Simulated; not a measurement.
# BaBrF: the gap against volume

BaBrF, P4/nmm, a = 4.401 Å, c = 7.240 Å. The structure is a COD entry; whether it is the stable form wasn't checked. The program: LDA, PAW, 420 eV, Γ-centred 6×6×4 mesh on 6 atoms, Gaussian smearing 0.02 eV; no spin polarisation. Shape and atoms are relaxed at each volume; x = ln(V/V0) with V0 = 23.373 Å³/atom. The gap is read at the mesh points alone.

```
      x gap y (eV)
-0.0619       4.384
-0.0305       4.461
 0.0000           ?
 0.0296       4.593
 0.0583       4.650
```

Question: Fit a straight line to the other rows, give the volume deformation potential of the gap and its pressure coefficient, and predict the missing gap. B0 = 50.3 GPa.

Answer: Means x = -0.001125, y = 4.5220; Σ(Δx)² = 0.009032, ΣΔxΔy = 0.01997; the slope is their ratio. y = 4.5245 + 2.2107 x. The slope is the deformation potential a = dE_g/d ln V = 2.21 eV, and dE_g/dP = −a/B0 = -44.0 meV/GPa. At x = 0.0000 the fit asked for gives 4.524 eV. The run gave 4.529 eV, so the fit is 0.005 eV too low, within twice the rms miss on the fitted rows (0.004 eV).

Spin-orbit coupling is left out, which matters for the bands of heavy elements. Semilocal functionals give gaps under the measured ones; changes of the gap mostly carry over better.

Cost: 5 runs of about 2.9 core-minutes in all, on Arm Neoverse V2 (shared hosts).